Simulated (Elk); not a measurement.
Deforming TlBr

```yaml
crystal:
  lattice:
    - [3.99991, 0.00000, 0.00000]
    - [0.00000, 3.99991, 0.00000]
    - [0.00000, 0.00000, 3.99991]
  atoms:
    - { symbol: Tl, position: [0.00000, 0.00000, 0.00000] }
    - { symbol: Br, position: [0.50000, 0.50000, 0.50000] }
```

Atoms are numbered in the order listed.

The cell is the one relaxed in the Materials Project (mp-22875), not relaxed further here; entries there can be hypothetical.

No spin–orbit coupling, which matters for the heavy atoms here.

These are results of DFT, PBE, all-electron APW+lo, Dirac cores, scalar-relativistic bands in Elk 11.2.3 with local patches, not measurements.

Numerical set-up: a Γ-centred 6×6×6 k mesh, Fermi–Dirac smearing of 0.0136 eV, R·Kmax = 8 on the mean sphere radius, lmax = 10, no spin polarisation; no run of a second program bears this one out, and levels, gaps and moments can depend on Elk's basis and start.

x, y and z are the Cartesian axes of the cell as listed; fractional coordinates follow a strain, and an engineering shear is twice the off-diagonal strain component.

Vzz stands for the principal value of largest size of the field-gradient tensor, whatever its axis.

Spin–orbit coupling is left out, which moves gradients at and beside heavy atoms by some per cent and at worst by a factor of two.

**Question.** With this change (atom 1 (Tl) moved by (0.0577, 0.0577, 0.0577) Å), what becomes of the field gradients and gap?

**Answer.** Vzz in 10²¹ V/m²: Tl1 0 → -0.42 (η = 0.00), Br2 0 → 0.09 (η = 0.00); gap on the k mesh 1.90 → 1.92 eV.

Cost: of two timed runs behind this (inputs of 2 atoms), the shorter needed 55 s of wall time and the longer 63 s, on one thread (processor not recorded).
